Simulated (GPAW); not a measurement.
# SnS2 (Berndtite-2T) (P-3m1) in GPAW: further runs, part 2 of 2

GPAW 26.7.0. Earlier steps stand in the parts before.

## 4. Band structure, LDA

run.py reads:

```python
from ase.dft.bandgap import bandgap
from ase.io import read, write
from ase.units import GPa
from gpaw import GPAW, PW, setup_paths

setup_paths.insert(0, '.')

atoms = read('POSCAR')

calc = GPAW(mode=PW(600),
            xc='LDA',
            kpts={'size': (6, 6, 3), 'gamma': True},
            occupations={'name': 'fermi-dirac', 'width': 0.05},
            nbands=24,
            convergence={'density': 1e-05, 'energy': 1e-05},
            maxiter=150,
            txt='gpaw.txt')
atoms.calc = calc
energy = atoms.get_potential_energy()
forces = atoms.get_forces()
stress = atoms.get_stress()
calc.write('gs.gpw')
write('result.traj', atoms)
print(f'Energy: {energy:.6f} eV')
print('Forces (eV/A):')
print(forces.round(4))
print('Stress (GPa):', (stress / GPa).round(3))
print('Fermi level:', round(calc.get_fermi_level(), 4), 'eV')
print(f'Gap: {bandgap(calc)[0]:.4f} eV, direct: {bandgap(calc, direct=True)[0]:.4f} eV')

path = atoms.cell.bandpath('GMKGALHA,LM,KH', npoints=100, eps=1e-4)
bs_calc = calc.fixed_density(kpts=path, symmetry='off', nbands=38,
                             convergence={'bands': 'CBM+6.0', 'eigenstates': 1e-6}, txt='bands.txt')
bs = bs_calc.band_structure()
bs.write('bs.json')
print(f'Gap on the path: {bandgap(bs_calc)[0]:.4f} eV')
```

POSCAR reads:

```
SnS2
1.0
    3.6390000000      0.0000000000      0.0000000000
   -1.8195000000      3.1514664444      0.0000000000
    0.0000000000      0.0000000000      5.8680000000
Sn S
1 2
Direct
    0.0000000000      0.0000000000      0.0000000000
    0.6666666667      0.3333333333      0.7500000000
    0.3333333333      0.6666666667      0.2500000000
```

Potentials or basis: PAW data sets generated in the run's folder for this functional, pw.

Run with:

```sh
$ gpaw-setup -f LDA S Sn
$ OMP_NUM_THREADS=1 python run.py
```

Results (log left out):

| Property | Result |
| --- | --- |
| Free energy | -15.2978 eV |
| Pressure | -1.0 GPa |
| Largest force | 0.057 eV/Å |
| Band gap on the k mesh | 1.25 eV, indirect (least direct gap 1.73 eV) |
| Band gap along the path | 1.24 eV, indirect (least direct gap 1.73 eV) |

Forces in eV/Å, atoms in the order of the input:
```
Sn   0.000  0.000  0.000
S    0.000  0.000  0.057
S    0.000  0.000 -0.057
```

Levels at the corners of the path, in eV from the valence-band top:
| point | band 11 | band 12 | band 13 | band 14 | band 15 | band 16 |
| --- | --- | --- | --- | --- | --- | --- |
| Γ | -0.39 | -0.39 | -0.01 | 1.72 | 3.42 | 5.25 |
| M | -2.64 | -1.12 | -0.31 | 1.56 | 4.24 | 5.72 |
| K | -3.32 | -1.49 | -1.49 | 1.85 | 6.84 | 6.84 |
| Γ | -0.39 | -0.39 | -0.01 | 1.72 | 3.42 | 5.25 |
| A | -0.78 | -0.24 | -0.24 | 2.95 | 3.50 | 4.98 |
| L | -1.87 | -0.79 | -0.68 | 1.32 | 4.46 | 5.30 |
| H | -3.72 | -0.37 | -0.37 | 2.95 | 5.15 | 5.15 |
| A | -0.78 | -0.24 | -0.24 | 2.95 | 3.50 | 4.98 |
| L | -1.87 | -0.79 | -0.68 | 1.32 | 4.46 | 5.30 |
| M | -2.64 | -1.12 | -0.31 | 1.56 | 4.24 | 5.72 |
| K | -3.32 | -1.49 | -1.49 | 1.85 | 6.84 | 6.84 |
| H | -3.72 | -0.37 | -0.37 | 2.95 | 5.15 | 5.15 |

Caveat: spin-orbit coupling is left out, which moves the levels of the heavy elements.

## 5. Band structure, PBE

run.py reads:

```python
from ase import Atoms
from ase.dft.bandgap import bandgap
from ase.io import write
from gpaw import GPAW

atoms = Atoms(['Sn', 'S', 'S'],
              cell=[[3.639, 0.0, 0.0],
                    [-1.8195, 3.1514664444, 0.0],
                    [0.0, 0.0, 5.868]],
              scaled_positions=[[0.0, 0.0, 0.0],
                                [0.6666666667, 0.3333333333, 0.75],
                                [0.3333333333, 0.6666666667, 0.25]],
              pbc=True)

calc = GPAW(mode='lcao',
            h=0.16,
            basis='dzp',
            xc='PBE',
            kpts={'size': (6, 6, 3), 'gamma': True},
            occupations={'name': 'fermi-dirac', 'width': 0.05},
            convergence={'density': 1e-05, 'energy': 1e-05},
            maxiter=150,
            txt='gpaw.txt')
atoms.calc = calc
energy = atoms.get_potential_energy()
forces = atoms.get_forces()
calc.write('gs.gpw')
write('result.traj', atoms)
print(f'Energy: {energy:.6f} eV')
print('Forces (eV/A):')
print(forces.round(4))
print('Fermi level:', round(calc.get_fermi_level(), 4), 'eV')
print(f'Gap: {bandgap(calc)[0]:.4f} eV, direct: {bandgap(calc, direct=True)[0]:.4f} eV')

path = atoms.cell.bandpath('GMKGALHA,LM,KH', npoints=80, eps=1e-4)
bs_calc = calc.fixed_density(kpts=path, symmetry='off', txt='bands.txt')
bs = bs_calc.band_structure()
bs.write('bs.json')
print(f'Gap on the path: {bandgap(bs_calc)[0]:.4f} eV')
```

Potentials or basis: GPAW PAW data sets (gpaw-data 1.2.1), lcao:dzp.

Run with:

```sh
$ OMP_NUM_THREADS=1 python run.py
```

The run converged. Its results:

| Property | Result |
| --- | --- |
| Free energy | -12.4511 eV |
| Largest force | 0.519 eV/Å |
| Band gap on the k mesh | 1.39 eV, indirect (least direct gap 1.88 eV) |
| Band gap along the path | 1.39 eV, indirect (least direct gap 1.88 eV) |

Forces on the atoms (eV/Å):
```
Sn   0.000  0.000  0.000
S    0.000  0.000 -0.519
S    0.000  0.000  0.519
```

Levels at the corners of the path, in eV from the valence-band top:
| point | band 10 | band 11 | band 12 | band 13 | band 14 | band 15 | band 16 |
| --- | --- | --- | --- | --- | --- | --- | --- |
| Γ | -0.70 | -0.49 | -0.49 | 0.00 | 1.88 | 3.77 | 5.49 |
| M | -2.82 | -2.68 | -1.11 | -0.41 | 1.69 | 4.54 | 6.37 |
| K | -3.73 | -3.37 | -1.48 | -1.48 | 2.06 | 7.11 | 7.11 |
| Γ | -0.70 | -0.49 | -0.49 | 0.00 | 1.88 | 3.77 | 5.49 |
| A | -0.78 | -0.78 | -0.35 | -0.35 | 3.05 | 3.94 | 5.21 |
| L | -2.52 | -1.88 | -0.83 | -0.76 | 1.45 | 4.85 | 6.04 |
| H | -4.25 | -3.75 | -0.41 | -0.41 | 3.02 | 5.56 | 5.56 |
| A | -0.78 | -0.78 | -0.35 | -0.35 | 3.05 | 3.94 | 5.21 |
| L | -2.52 | -1.88 | -0.83 | -0.76 | 1.45 | 4.85 | 6.04 |
| M | -2.82 | -2.68 | -1.11 | -0.41 | 1.69 | 4.54 | 6.37 |
| K | -3.73 | -3.37 | -1.48 | -1.48 | 2.06 | 7.11 | 7.11 |
| H | -4.25 | -3.75 | -0.41 | -0.41 | 3.02 | 5.56 | 5.56 |

Caveat: the real-space grid adds noise to forces; spin-orbit coupling is left out, which moves the levels of the heavy elements; this functional lacks dispersion, which binds the layers, so the pressure and a relaxed spacing across them are unreliable; the basis of atomic orbitals isn't converged, which shifts pressures, moduli and gaps.

## 6. Overview

| level | potentials or basis | spin | cutoff (eV) | band points | spin axis theta (degrees) | spin axis phi (degrees) | soc after scf | data set | grid spacing | gap on the mesh (eV) | pressure (GPa) | largest force (eV/Å) |
| --- | --- | --- | --- | --- | --- | --- | --- | --- | --- | --- | --- | --- |
| revPBE | the program's PAW data sets (release 1.2.1) made for this functional, pw | SOC, no magnetisation | 600 | 80 | 0 | 0 | second variation | - | - | 1.50 | 5.5 | 0.23 |
| LDA | the program's PAW data sets (release 1.2.1) made for this functional, newer versions, pw | off | 600 | 100 | - | - | - | S v3 | - | 1.25 | -0.9 | 0.06 |
| LDA | PAW data sets generated in the run's folder for this functional, pw | off | 600 | 100 | - | - | - | - | - | 1.25 | -1.0 | 0.06 |
| PBE | GPAW PAW data sets (gpaw-data 1.2.1), lcao:dzp | off | - | 80 | - | - | - | - | 0.16 Å | 1.39 | - | 0.52 |

Alike in all rows: task band structure; cell as given; k mesh 6 × 6 × 3; smearing fermi-dirac 0.05 eV.

Caveats: spin-orbit coupling is left out, which moves the levels of the heavy elements (some runs); this functional lacks dispersion, which binds the layers, so the pressure and a relaxed spacing across them are unreliable (some runs); spin-orbit coupling was added after a scalar SCF, so levels and gaps hold it while energy, forces, pressure and moments don't (some runs); this program's spin-orbit splittings come out too wide for heavy elements (some runs); the real-space grid adds noise to forces (some runs); the basis of atomic orbitals isn't converged, which shifts pressures, moduli and gaps (some runs).

Total energies depend on the potentials used, so only differences within one code and one set of settings carry meaning.
